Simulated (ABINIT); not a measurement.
# CaSi2 (P-3m1) in ABINIT: equation of state

Aim: energy against volume of CaSi2 in PBE, for its equilibrium volume and stiffness.

Everything below comes from runs of ABINIT 10.8.3 (patched build). Logs are shortened: lines on timing, memory, paths and dates and some standing lists are left out, and cuts for length are marked. The log counts tension as positive stress, the text compression.

### Step 1. The structure

Symmetry: P-3m1, No. 164, trigonal system. Conventional cell: a = 3.850 Å, b = 3.850 Å, c = 5.200 Å, α = 90.00°, β = 90.00°, γ = 120.00°. Ca (site symmetry -3m) has 6 Si at 3.04 Å as nearest neighbours. Si (site symmetry 3m) has 3 Si at 2.45 Å as nearest neighbours.

Measurements of this composition are mostly on another form, of space group No. 166.

### Step 2. Equation of state, PBE

The input, run.abi:

```
ndtset 7
getwfk -1
scalecart1 3*0.9795861087
scalecart2 3*0.9864848297
scalecart3 3*0.9932883884
scalecart4 3*1.0000000000
scalecart5 3*1.0066227096
scalecart6 3*1.0131594038
scalecart7 3*1.0196128224

pp_dirpath "./"
pseudos "Ca.GGA_PBE-JTH.xml, Si.GGA_PBE-JTH.xml"

acell 3*1.0
rprim
     7.2754455798     0.0000000000     0.0000000000
    -3.6377227899     6.3007206960     0.0000000000
     0.0000000000     0.0000000000     9.8265758481
ntypat 2
znucl 20 14
natom 3
typat 1 2 2
xred
     0.0000000000     0.0000000000     0.0000000000
     0.6666666667     0.3333333333     0.6000000000
     0.3333333333     0.6666666667     0.4000000000

ecut 517.016339 eV
pawecutdg 38.0

kptopt 1
ngkpt 8 8 5
nshiftk 1
shiftk 0.0 0.0 0.0

ixc 11

nband 13
occopt 3
tsmear 0.05 eV

nstep 100
tolvrs 1.0e-9

iomode 3
prtwf 1
prtden 0
prteig 0
prtebands 0
enunit 1
```

Potentials or basis: JTH PAW PBE v2.0.

On the command line:

```console
$ abinit run.abi > log 2>&1
```

run.abo:

```text
.Version 10.8.3 of ABINIT
 DATASET    1 : space group P-3 m 1 (#164); Bravais hP (primitive hexag.)
================================================================================
 Values of the parameters that define the memory need for DATASET  1.
     intxc =       0    ionmov =       0      iscf =      17    lmnmax =      18
     lnmax =       6     mgfft =      40  mpssoang =       3    mqgrid =    3001
     natom =       3  nloc_mem =       2    nspden =       1   nspinor =       1
    nsppol =       1      nsym =      12    n1xccc =       1    ntypat =       2
    occopt =       3   xclevel =       2
       mpw =        1693          nfft =       36000          nkpt =          40
 PAW method is used; the additional fine FFT grid is defined by:
   mgfftf=        54    nfftf =     86400
================================================================================
================================================================================
[... 71 lines left out ...]
 DATASET    7 : space group P-3 m 1 (#164); Bravais hP (primitive hexag.)
================================================================================
 Values of the parameters that define the memory need for DATASET  7.
     intxc =       0    ionmov =       0      iscf =      17    lmnmax =      18
     lnmax =       6     mgfft =      40  mpssoang =       3    mqgrid =    3001
     natom =       3  nloc_mem =       2    nspden =       1   nspinor =       1
    nsppol =       1      nsym =      12    n1xccc =       1    ntypat =       2
    occopt =       3   xclevel =       2
       mpw =        1901          nfft =       36000          nkpt =          40
 PAW method is used; the additional fine FFT grid is defined by:
   mgfftf=        60    nfftf =    121500
================================================================================
================================================================================

--------------------------------------------------------------------------------
------------- Echo of variables that govern the present computation ------------
--------------------------------------------------------------------------------
 -outvars: echo values of preprocessed input variables --------
            acell      1.0000000000E+00  1.0000000000E+00  1.0000000000E+00 Bohr
              amu      4.00780000E+01  2.80855000E+01
             ecut      1.90000000E+01 Hartree
           enunit           1
           getwfk          -1
              ixc          11
           jdtset        1    2    3    4    5    6    7
         kptrlatt        8    0    0      0    8    0      0    0    5
          kptrlen1     4.81298860E+01
          kptrlen2     4.84688400E+01
          kptrlen3     4.88031184E+01
          kptrlen4     4.91328792E+01
          kptrlen5     4.94582720E+01
          kptrlen6     4.97794386E+01
          kptrlen7     5.00965137E+01
            natom           3
            nband          13
           ndtset           7
            ngfft          30      30      40
          ngfftdg1         40      40      54
          ngfftdg2         40      40      54
          ngfftdg3         45      45      60
          ngfftdg4         45      45      60
          ngfftdg5         45      45      60
          ngfftdg6         45      45      60
          ngfftdg7         45      45      60
             nkpt          40
            nstep         100
             nsym          12
           ntypat           2
           occopt           3
        pawecutdg      3.80000000E+01 Hartree
         pawxcdev           0
           prtden           0
        prtebands           0
           prteig           0
            rprim1     7.1269254246E+00  0.0000000000E+00  0.0000000000E+00
                      -3.5634627123E+00  6.1720984686E+00  0.0000000000E+00
                       0.0000000000E+00  0.0000000000E+00  9.6259771969E+00
            rprim2     7.1771166938E+00  0.0000000000E+00  0.0000000000E+00
                      -3.5885583469E+00  6.2155653828E+00  0.0000000000E+00
                       0.0000000000E+00  0.0000000000E+00  9.6937680020E+00
            rprim3     7.2266156149E+00  0.0000000000E+00  0.0000000000E+00
                      -3.6133078074E+00  6.2584327059E+00  0.0000000000E+00
                       0.0000000000E+00  0.0000000000E+00  9.7606236876E+00
            rprim4     7.2754455798E+00  0.0000000000E+00  0.0000000000E+00
                      -3.6377227899E+00  6.3007206960E+00  0.0000000000E+00
                       0.0000000000E+00  0.0000000000E+00  9.8265758481E+00
            rprim5     7.3236287431E+00  0.0000000000E+00  0.0000000000E+00
                      -3.6618143715E+00  6.3424485394E+00  0.0000000000E+00
                       0.0000000000E+00  0.0000000000E+00  9.8916544063E+00
            rprim6     7.3711861060E+00  0.0000000000E+00  0.0000000000E+00
                      -3.6855930530E+00  6.3836344239E+00  0.0000000000E+00
                       0.0000000000E+00  0.0000000000E+00  9.9558877277E+00
            rprim7     7.4181376018E+00  0.0000000000E+00  0.0000000000E+00
                      -3.7090688009E+00  6.4242956120E+00  0.0000000000E+00
                       0.0000000000E+00  0.0000000000E+00  1.0019302735E+01
          spgroup         164
           tolvrs      1.00000000E-09
           tsmear      1.83746611E-03 Hartree
            typat      1  2  2
           useylm           1
           xangst1     0.0000000000E+00  0.0000000000E+00  0.0000000000E+00
                       1.8857032580E+00  1.0887112836E+00  3.0563086571E+00
                      -4.6145485466E-16  2.1774225672E+00  2.0375391047E+00
           xangst2     0.0000000000E+00  0.0000000000E+00  0.0000000000E+00
                       1.8989832959E+00  1.0963785171E+00  3.0778326666E+00
                      -4.0287319091E-17  2.1927570341E+00  2.0518884444E+00
           xangst3     0.0000000000E+00  0.0000000000E+00  0.0000000000E+00
                       1.9120801464E+00  1.1039399872E+00  3.0990597697E+00
                      -5.4076495872E-16  2.2078799745E+00  2.0660398465E+00
           xangst4     0.0000000000E+00  0.0000000000E+00  0.0000000000E+00
                       1.9249999987E+00  1.1113992674E+00  3.1199999979E+00
                      -5.4124308930E-16  2.2227985349E+00  2.0799999986E+00
           xangst5     0.0000000000E+00  0.0000000000E+00  0.0000000000E+00
                       1.9377487147E+00  1.1187597420E+00  3.1406628518E+00
                      -5.4171488657E-16  2.2375194841E+00  2.0937752346E+00
           xangst6     0.0000000000E+00  0.0000000000E+00  0.0000000000E+00
                       1.9503318510E+00  1.1260246192E+00  3.1610573377E+00
[... 10 lines left out ...]
            xcart3     0.0000000000E+00  0.0000000000E+00  0.0000000000E+00
                       3.6133078074E+00  2.0861442353E+00  5.8563742126E+00
                      -1.0218976705E-15  4.1722884706E+00  3.9042494751E+00
            xcart4     0.0000000000E+00  0.0000000000E+00  0.0000000000E+00
                       3.6377227899E+00  2.1002402320E+00  5.8959455089E+00
                      -1.0228012063E-15  4.2004804640E+00  3.9306303392E+00
            xcart5     0.0000000000E+00  0.0000000000E+00  0.0000000000E+00
                       3.6618143715E+00  2.1141495131E+00  5.9349926438E+00
                      -1.0236927739E-15  4.2282990263E+00  3.9566617625E+00
            xcart6     0.0000000000E+00  0.0000000000E+00  0.0000000000E+00
                       3.6855930530E+00  2.1278781413E+00  5.9735326366E+00
                      -8.7654302531E-16  4.2557562826E+00  3.9823550911E+00
            xcart7     0.0000000000E+00  0.0000000000E+00  0.0000000000E+00
                       3.7090688009E+00  2.1414318707E+00  6.0115816410E+00
                      -7.2938206589E-16  4.2828637413E+00  4.0077210940E+00
             xred      0.0000000000E+00  0.0000000000E+00  0.0000000000E+00
                       6.6666666667E-01  3.3333333333E-01  6.0000000000E-01
                       3.3333333333E-01  6.6666666667E-01  4.0000000000E-01
            znucl       20.00000   14.00000

================================================================================

 chkinp: Checking input parameters for consistency, jdtset=   1.

 chkinp: Checking input parameters for consistency, jdtset=   2.
[... 40 lines left out ...]
 getcut: wavevector=  0.0000  0.0000  0.0000  ngfft=  40  40  54
         ecut(hartree)=     38.000   => boxcut(ratio)=   2.02159

--- Pseudopotential description ------------------------------------------------
- pspini: atom type   1  psp file is ./Ca.GGA_PBE-JTH.xml
 Pseudopotential format is: paw10
 basis_size (lnmax)=  6 (lmn_size= 18), orbitals=   0   0   1   1   2   2
 Spheres core radius: rc_sph= 1.91415326
 Shapefunction is SIN type: shapef(r)=[sin(pi*r/rshp)/(pi*r/rshp)]**2
 Radius for shape functions =  1.70813664
 Compensation charge density is not taken into account in XC energy/potential

- pspini: atom type   2  psp file is ./Si.GGA_PBE-JTH.xml
 Pseudopotential format is: paw10
 basis_size (lnmax)=  4 (lmn_size=  8), orbitals=   0   0   1   1
 Spheres core radius: rc_sph= 1.90944987
 Shapefunction is BESSEL type: shapef(r,l)=aa(1,l)*jl(q(1,l)*r)+aa(2,l)*jl(q(2,l)*r)
 Radius for shape functions =  1.60149249
 Compensation charge density is not taken into account in XC energy/potential

   4.62407592E+02                                ecore*ucvol(ha*bohr**3)
--------------------------------------------------------------------------------

[... 1292 lines left out ...]
-Cartesian components of stress tensor (GPa)         [Pressure= -4.3475E+00 GPa]
- sigma(1 1)=  3.43464103E+00  sigma(3 2)=  0.00000000E+00
- sigma(2 2)=  3.43464103E+00  sigma(3 1)=  0.00000000E+00
- sigma(3 3)=  6.17315079E+00  sigma(2 1)=  0.00000000E+00

== END DATASET(S) ==============================================================
================================================================================

 -outvars: echo values of variables after computation  --------
            acell      1.0000000000E+00  1.0000000000E+00  1.0000000000E+00 Bohr
           etotal1    -4.5053993092E+01
           etotal2    -4.5054634465E+01
           etotal3    -4.5054829608E+01
           etotal4    -4.5054632759E+01
           etotal5    -4.5054077124E+01
           etotal6    -4.5053199149E+01
           etotal7    -4.5052029196E+01
            fcart1    -0.0000000000E+00  2.9084059896E-29 -0.0000000000E+00
                       1.8890651036E-29 -1.1270073210E-28 -1.5394953922E-02
                      -1.8890651036E-29  8.3616672200E-29  1.5394953922E-02
            fcart2    -0.0000000000E+00  1.1552267283E-28 -0.0000000000E+00
                      -0.0000000000E+00 -2.3104534566E-28 -1.5877962621E-02
                      -0.0000000000E+00  1.1552267283E-28  1.5877962621E-02
            fcart3    -0.0000000000E+00  1.1473139681E-28 -0.0000000000E+00
                      -0.0000000000E+00 -1.4341424601E-28 -1.6321127835E-02
                      -0.0000000000E+00  2.8682849202E-29  1.6321127835E-02
            fcart4    -0.0000000000E+00 -0.0000000000E+00 -0.0000000000E+00
[... 52 lines left out ...]
           xangst3     0.0000000000E+00  0.0000000000E+00  0.0000000000E+00
                       1.9120801464E+00  1.1039399872E+00  3.0990597697E+00
                      -5.4076495872E-16  2.2078799745E+00  2.0660398465E+00
           xangst4     0.0000000000E+00  0.0000000000E+00  0.0000000000E+00
                       1.9249999987E+00  1.1113992674E+00  3.1199999979E+00
                      -5.4124308930E-16  2.2227985349E+00  2.0799999986E+00
           xangst5     0.0000000000E+00  0.0000000000E+00  0.0000000000E+00
                       1.9377487147E+00  1.1187597420E+00  3.1406628518E+00
                      -5.4171488657E-16  2.2375194841E+00  2.0937752346E+00
           xangst6     0.0000000000E+00  0.0000000000E+00  0.0000000000E+00
                       1.9503318510E+00  1.1260246192E+00  3.1610573377E+00
                      -4.6384659306E-16  2.2520492384E+00  2.1073715585E+00
           xangst7     0.0000000000E+00  0.0000000000E+00  0.0000000000E+00
                       1.9627546818E+00  1.1331969439E+00  3.1811920037E+00
                      -3.8597236705E-16  2.2663938878E+00  2.1207946692E+00
             xred      0.0000000000E+00  0.0000000000E+00  0.0000000000E+00
                       6.6666666667E-01  3.3333333333E-01  6.0000000000E-01
                       3.3333333333E-01  6.6666666667E-01  4.0000000000E-01
 Calculation completed.
```

Run time: 3.7 min. Hardware: 1 thread of Arm Neoverse V1, shared host; peak memory 0.17 GiB.

What came out:

* Equilibrium volume: 21.80 Å³/atom
* Bulk modulus at fixed shape and positions: 64 GPa
* Pressure derivative of the bulk modulus: 4.1

Energy against volume, from the lowest point:
```csv
volume (Å³/atom),energy (meV/atom)
20.915,7.59
21.360,1.77
21.805,0.00
22.250,1.79
22.695,6.83
23.140,14.79
23.585,25.40
```

Caveat: pressures at fixed basis lie under the slope of the energies; the cell was scaled at fixed shape and fractional positions, which overstates the stiffness of a crystal with free parameters, most of all of layers and chains.
